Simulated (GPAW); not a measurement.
Runs of GPAW 26.7.0 on TiC. It takes space group Fm-3m (No. 225, cubic). Conventional cell: a = 4.331 Å, b = 4.331 Å, c = 4.331 Å, α = 90.00°, β = 90.00°, γ = 90.00°. Around Ti (site symmetry m-3m) lie 6 C at 2.17 Å. C (site symmetry m-3m) is surrounded by 6 Ti at 2.17 Å. The cell is a database's computed one.

| task | level | potentials or basis | cell | k mesh | cutoff (eV) | smearing | maxiter | convergence | optimizer | fmax | max steps | gap on the mesh (eV) | pressure (GPa) | relaxed volume (Å³/atom) |
| --- | --- | --- | --- | --- | --- | --- | --- | --- | --- | --- | --- | --- | --- | --- |
| electron localisation function | PBEsol | PAW data sets generated in the run's folder for this functional, pw | as given | 7 × 7 × 7 | 680 | fermi-dirac 0.01 eV | 150 | - | - | - | - | none | -6.1 | - |
| single point | PBE | GPAW PAW data sets (gpaw-data 1.2.1), pw | as given | 9 × 9 × 9 | 600 | fermi-dirac 0.05 eV | 120 | default | - | - | - | none | 0.7 | - |
| relaxation of cell and atoms | PBEsol+D3(BJ) | PAW data sets generated in the run's folder for this functional, pw | relaxed | 11 × 11 × 11 | 800 | fermi-dirac 0.05 eV | 150 | density=1e-05 forces=0.0001 | BFGS | 0.02 eV/Å | 60 | none | 0.0 | (b) |
| relaxation of cell and atoms | PBEsol+D4 | PAW data sets generated in the run's folder for this functional, pw | relaxed | 11 × 11 × 11 | 800 | fermi-dirac 0.05 eV | 150 | density=1e-05 forces=0.0001 | BFGS | 0.02 eV/Å | 60 | none | 0.2 | (a) |
| relaxation of cell and atoms | PBEsol+D3 | PAW data sets generated in the run's folder for this functional, pw | relaxed | 11 × 11 × 11 | 800 | fermi-dirac 0.05 eV | 150 | density=1e-05 forces=0.0001 | BFGS | 0.02 eV/Å | 60 | none | 0.3 | 9.76 |

Alike in all rows: no spin polarisation.

**Question.** Estimate the missing entries.

**Answer.** (a) 9.82; (b) 9.68.

Caveats: the real-space grid changes only in steps as the cell moves (some runs); pairwise dispersion overbinds metals, which lowers pressure and volume (some runs); the cutoff is short for stress and forces, so pressures can be off by a GPa or more (some runs).

A gap of «none» marks a metal or a gap under the smearing width.

Timing: 5 timed runs behind this (inputs of 2 atoms) needed 9.2 to 85 s of wall time each (median 41 s), on one thread of AMD EPYC 7B13 (Zen 3) or Arm Neoverse V2. Among them: PBE single point, 9.8 s; PBEsol+D3 cell relaxation, 41 s; PBEsol+D3(BJ) cell relaxation, 48 s; PBEsol+D4 cell relaxation, 85 s. Each time covers all that its run computed. The hosts were shared with other jobs.
